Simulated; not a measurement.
## AlPt (P2_13), random displacements

Method: DFT PBEsol, scalar-relativistic, plane waves, PAW. Settings: plane waves to 420 eV, k-mesh 8×8×8 (Γ-centred), Gaussian smearing 0.15 eV. Spin–orbit coupling is left out, which can shift energies with elements as heavy as these. No spin polarisation. Energies are free energies at this smearing, counted from the undisturbed cell; pressure is positive in compression.

Zero of the scan (relaxed at this level; it needn't be the usual structure):

```
Al Pt
1.0
     4.86850    0.00000    0.00000
     0.00000    4.86850    0.00000
     0.00000    0.00000    4.86850
Al Pt
4 4
Direct
  0.84417 0.84417 0.84417
  0.65583 0.15583 0.34417
  0.34417 0.65583 0.15583
  0.15583 0.34417 0.65583
  0.15398 0.15398 0.15398
  0.34602 0.84602 0.65398
  0.65398 0.34602 0.84602
  0.84602 0.65398 0.34602
```

The atoms are displaced (Å, in the unstrained cell):

```
atom ux uy uz
 Al1   0.023  -0.016  -0.041
 Al2  -0.050   0.028   0.025
 Al3   0.104   0.021  -0.048
 Al4  -0.016  -0.025   0.017
 Pt5   0.024  -0.025   0.019
 Pt6  -0.044   0.044   0.066
 Pt7  -0.079   0.032   0.007
 Pt8   0.037  -0.059  -0.045
```

The cell is not strained.

**Question.** What are the energy change, the stress and the forces?

**Answer.** ΔE = 28.1 meV/atom; stress (xx, yy, zz, yz, xz, xy; compression positive) (1.41, 0.62, 1.34, -0.02, -0.10, -0.66) GPa.
```tsv
atom	Fx (eV/Å)	Fy	Fz
Al1	-0.29	0.13	0.21
Al2	0.46	-0.37	-0.16
Al3	-0.87	0.17	0.89
Al4	-0.33	0.38	-0.10
Pt5	-0.50	0.15	0.01
Pt6	0.49	-0.53	-0.94
Pt7	0.94	-0.52	-0.24
Pt8	0.11	0.58	0.34
```

Cost: 1 run of about 4 core-minutes, on Arm Neoverse N1 (shared hosts).